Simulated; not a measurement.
# TaC (Fm-3m): single point with PBEsol

Aim: the single point of TaC with PBEsol.

Everything below comes from runs of the program. Logs are shortened: lines on timing, memory, paths and dates and some standing lists are left out, and cuts for length are marked.

**1. The structure**

The structure is cubic, space group Fm-3m (No. 225). The conventional cell has a = 4.446 Å, b = 4.446 Å, c = 4.446 Å, α = 90.00°, β = 90.00°, γ = 90.00°. Ta (site symmetry m-3m) is surrounded by 6 C at 2.22 Å. C (site symmetry m-3m) has 6 Ta at 2.22 Å as nearest neighbours.

**2. Single point, PBEsol**

Contents of input.yaml:

```yaml
crystal:
  lattice:
    - [0.0, 2.223, 2.223]
    - [2.223, 0.0, 2.223]
    - [2.223, 2.223, 0.0]
  atoms:
    - { symbol: Ta, position: [0.0, 0.0, 0.0] }
    - { symbol: C, position: [0.5, 0.5, 0.5] }
kpoints:
  mp_grid: { grid: [8, 8, 8] }
scf:
  occupations: { method: fermi_dirac, width: 0.05 }
hamiltonian:
  xc: pbesol
  pseudopotentials: { kind: all_electron, datasets: crystal }
output:
  forces: true
  stress: true
  eigenvalues: true
  elf: true
  volumetric_format: npy
```

Potentials or basis: all-electron PAW datasets made for the crystal.

On the command line:

```sh
$ dft run input.yaml --threads 2 --pin off --max-ram 8192MiB --backend cpu --events-out ev --progress --plain --runs-dir out
```

The log of the run:

```text
Warning: RAYON_NUM_THREADS=2 ignored (pool sized by the plan → 2); use --threads N
hamiltonian.pseudopotentials.datasets: crystal makes datasets for this crystal and solves the spheres of its atoms anew in each pass: cutoff 460.0 eV, the density's 1840.0 eV; for an error of 0.50 meV an atom under PBE, 1.0 meV for the cell; an energy difference from a run of another recipe may be off by several times the error for the cell, under r2SCAN by more, where some 0.1 meV an atom stays at smaller errors; C in spheres of 0.873 Å, 4 of its electrons in bands; Ta in spheres of 1.344 Å, 27 of its electrons in bands
band count auto-derived: 22 (N_el = 31.0; filled up to band 16; 20 by the electrons, moments and atoms)
Engine: dft, aarch64-unknown-linux-gnu
Pseudopotentials: kind: all_electron
Pseudopotential: Ta, paw, valence charge 27, recommended cutoff 460 eV (normal), crystal/all_electron/pbesol/scalar/gaussian/Ta, Koelling and Harmon's equation, gaussian nucleus
Pseudopotential: C, paw, valence charge 4, recommended cutoff 460 eV (normal), crystal/all_electron/pbesol/scalar/gaussian/C, Koelling and Harmon's equation, gaussian nucleus
Functional definition: PBEsol
  exchange = pbesol_x
  correlation = pbesol_c
Crystal: 2 atoms, lattice volume = 21.971 Å³
Basis set: ecut = 460 eV, 531 PW (Γ), exchange–correlation on 48×48×48 points (8 copies of the dense FFT grid, shifted against one another)
Bands: 22, of which v1, the nominal top of the filled ones, is band 16 counted from 1 (15 counted from 0)
Symmetry: 48 space group operations
Space group: Fm-3m (ITA 225), of the structure as read, at distance tolerance 2.8e-5 Å
k-points: 29 of 512
Non-local potential: Ta, projectors of the file, l = 0: 2, l = 1: 2, l = 2: 1, l = 3: 2
Non-local potential: C, projectors of the file, l = 0: 1, l = 1: 1
PAW form: soft (Blöchl's): semilocal exchange-correlation on the pseudo side does not see the compensation charge
PAW one-centre angular grid: Ta, 590 points (default); XC on its mesh's 1815 points in the sphere
PAW one-centre angular grid: C, 110 points (default); XC on its mesh's 1925 points in the sphere
Initial density: superposition of atomic densities (neutral atoms: chi_scale 0, normalization atom)
Initial wavefunctions: pseudopotential atomic-orbital guess
Functional: x = pbesol(κ = 0.804, μ = 0.12345679012345678), c = pbesol(β = 0.046)
iter 1 solved again at ethr=3.99e-2 eV; its pass at ethr=1.00e-1 eV (dr2=1.24e1 eV) is discarded
SCF iter   1: F=—  HF=-425480.462614 eV  |F-HF|=—  |Δ(HF+E_count)|=         —  Δρ=1.95e-1  dr2=1.19e1  ethr=3.99e-2  ⟨swp⟩=2.0  Hψ=3254  notcnv=0
preconditioner: auto → Kerker (q_TF=auto, 2.889 Å⁻¹)  [metal: Δε(μ)=0.068 eV  Ē_g=24.348 eV  σ=0.050 eV  W_gap=0.32  n_scr=14 (ndim 8)  ℏωp=42.7 eV  f_vac=0.000  D(μ)=1.34/eV (n_scr^D=14)]
SCF iter   2: F=—  HF=-425477.963358 eV  |F-HF|=—  |Δ(HF+E_count)|=    2.50e0  Δρ=8.06e-2  dr2=2.08e0  ethr=3.83e-2  ⟨swp⟩=2.6  Hψ=1306  notcnv=0
iter 3 solved again at ethr=3.54e-4 eV; its pass at ethr=6.70e-3 eV (dr2=1.10e-1 eV) is discarded
SCF iter   3: F=—  HF=-425477.312861 eV  |F-HF|=—  |Δ(HF+E_count)|=   6.50e-1  Δρ=2.68e-2  dr2=1.10e-1  ethr=3.54e-4  ⟨swp⟩=2.0  Hψ=2616  notcnv=0
SCF iter   4: F=—  HF=-425477.325657 eV  |F-HF|=—  |Δ(HF+E_count)|=   1.28e-2  Δρ=1.55e-2  dr2=2.77e-2  ethr=3.54e-4  ⟨swp⟩=3.1  Hψ=1375  notcnv=0  defer=1
SCF iter   5: F=—  HF=-425477.345054 eV  |F-HF|=—  |Δ(HF+E_count)|=   1.94e-2  Δρ=3.56e-3  dr2=1.23e-3  ethr=8.93e-5  ⟨swp⟩=3.0  Hψ=1791  notcnv=0  defer=1
SCF iter   6: F=—  HF=-425477.343533 eV  |F-HF|=—  |Δ(HF+E_count)|=   1.52e-3  Δρ=9.00e-4  dr2=9.70e-5  ethr=3.98e-6  ⟨swp⟩=3.0  Hψ=1519  notcnv=0
SCF iter   7: F=—  HF=-425477.344590 eV  |F-HF|=—  |Δ(HF+E_count)|=   1.06e-3  Δρ=2.79e-4  dr2=9.90e-6  ethr=3.13e-7  ⟨swp⟩=3.0  Hψ=1862  notcnv=0
SCF iter   8: F=—  HF=-425477.344538 eV  |F-HF|=—  |Δ(HF+E_count)|=   5.15e-5  Δρ=6.32e-5  dr2=7.61e-7  ethr=3.19e-8  ⟨swp⟩=3.0  Hψ=1290  notcnv=0
SCF iter   9: F=—  HF=-425477.344538 eV  |F-HF|=—  |Δ(HF+E_count)|=   2.13e-7  Δρ=6.79e-6  dr2=9.55e-9  ethr=2.45e-9  ⟨swp⟩=3.0  Hψ=1184  notcnv=0
SCF iter  10: F=-425477.344538 eV  HF=-425477.344538 eV  |F-HF|=9.31e-10  |Δ(HF+E_count)|=   8.73e-9  Δρ=1.38e-6  dr2=4.37e-10  ethr=3.08e-11  ⟨swp⟩=3.0  Hψ=1358  notcnv=0
SCF 1 converged in 10 iterations: F = -425477.344538 eV  dr2 = 4.37e-10
  Residual-converged pass: ⟨swp⟩=2.0  Hψ=793  notcnv=0  max |occ|·‖R‖ = 5.1e-6 eV (tolerance 5.3e-6 eV)  dr2=4.31e-10  dr2_onsite=1.72e-9  max |Δocc| = 3.1e-12
SCF converged after 10 iterations
Free energy (F): -425477.344538 eV
Harris-Foulkes:  -425477.344538 eV  (|F-HF|=9.31e-10)
Internal energy: -425477.337077 eV  (E = F + TS)
E sigma→0 (E₀):  -425477.340808 eV
Entropy (-TS):   -0.007461 eV (-3.731 meV/atom)
Past the cutoff: the bands carry plane waves up to 1.75 times it, of which those up to 1.5 times it add -0.000282 eV an atom, each by itself; the spheres take 0.000207 eV an atom off the energy for waves past 1.75 times it
By the cutoff:   a pressure is off by up to 0.008 GPa (1.2 times the spheres' own share and the shells' term, over an atom's volume, and 0.004 GPa: a bound that held against runs at twice the plane waves)
Past the cutoffs: a stress includes 0.0036 GPa for waves and charges beyond them, in addition to the slope of what the spheres take
In the spheres:  the bands' charges fall short by 9.5e-7 e at most (sound up to 1e-3)
Fermi energy:    25.323133 eV
--- Per-component energies (eV) ---
  E_band       = 88.877926
  E_kinetic    = 363.610133
  E_local      = -3975.624347  (includes V_loc(G=0)·N_el)
  E_nonlocal   = -2524.020493
  E_hartree    = 2080.759409
  E_xc         = -137.392032
  E_vxc        = -179.551123  (∫ρ·V_xc dr)
  E_paw        = -433842.026699  (= ΣΔE_a)
  E_vpaw       = -16226.988029  (= ΣTr[D̂ρ^β])
  E_ewald      = -5912.574348
  E_smearing   = -0.007461  (= −TS)
  E_closure    = 18469.931300  (closes the sum)
  Σ components = -425477.344538   (vs F -425477.344538, Δ=0.00e0)
  The terms above E_closure are by the made datasets' own strengths, without shells solved beside the bands.
--- Forces (eV/Å), atoms counted from 1 ---
  atom   1  Ta    -0.00000000     0.00000000     0.00000000
  atom   2  C      0.00000000    -0.00000000    -0.00000000
  max |Σ_I F_I| component: 5.00e-30 eV/Å
--- Stress (GPa, compression-positive) ---
       -1.554124       0.000000      -0.000000
        0.000000      -1.554124       0.000000
       -0.000000       0.000000      -1.554124
  P = ⅓ Tr σ = -1.5541 GPa (-15.541 kbar)
--- Band table (eV; the first three rows and the last of 29) ---
  k-point 0: bands = ["-43.5449", "-9.8170", "-9.8170", "-9.8170", "4.6667", "4.6681", "4.6681", "4.6681", "4.7167", "4.7167", "4.7167", "10.3305", "23.7685", "23.7685", "23.7685", "24.6917", "24.6917", "24.6917", "25.7845", "25.7845", "31.7789"]
  k-point 1: bands = ["-43.5379", "-9.9313", "-9.8285", "-9.8285", "4.6657", "4.6710", "4.6727", "4.6727", "4.7115", "4.7115", "4.7170", "10.7699", "22.1596", "22.6722", "22.6722", "24.4472", "24.4472", "25.4518", "27.9975", "27.9975", "32.5591"]
  k-point 2: bands = ["-43.5209", "-10.1981", "-9.8561", "-9.8561", "4.6604", "4.6811", "4.6831", "4.6831", "4.7002", "4.7002", "4.7176", "11.9592", "19.9027", "21.0251", "21.0251", "25.5554", "25.5554", "26.1715", "30.9620", "30.9620", "33.7469"]
  k-point 28: bands = ["-43.4806", "-10.2774", "-10.2774", "-10.0859", "4.6836", "4.6836", "4.6860", "4.6907", "4.6952", "4.6952", "4.7016", "13.3722", "19.8317", "20.1307", "20.1307", "26.7663", "26.7663", "29.2906", "30.1350", "31.6222", "37.7489"]
```

Wall time 3.7 s (2 threads of Arm Neoverse V1, shared host); peak memory 0.43 GiB.

What came out:

- Free energy: -425477.3445 eV
- Pressure: -1.6 GPa
- Band gap on the k mesh: none (metal or under the smearing width)

Caveat: the k mesh is thin for a metal, which can move the energy by tens of meV per atom. The run has no spin-orbit coupling, so splittings on Ta are missing.
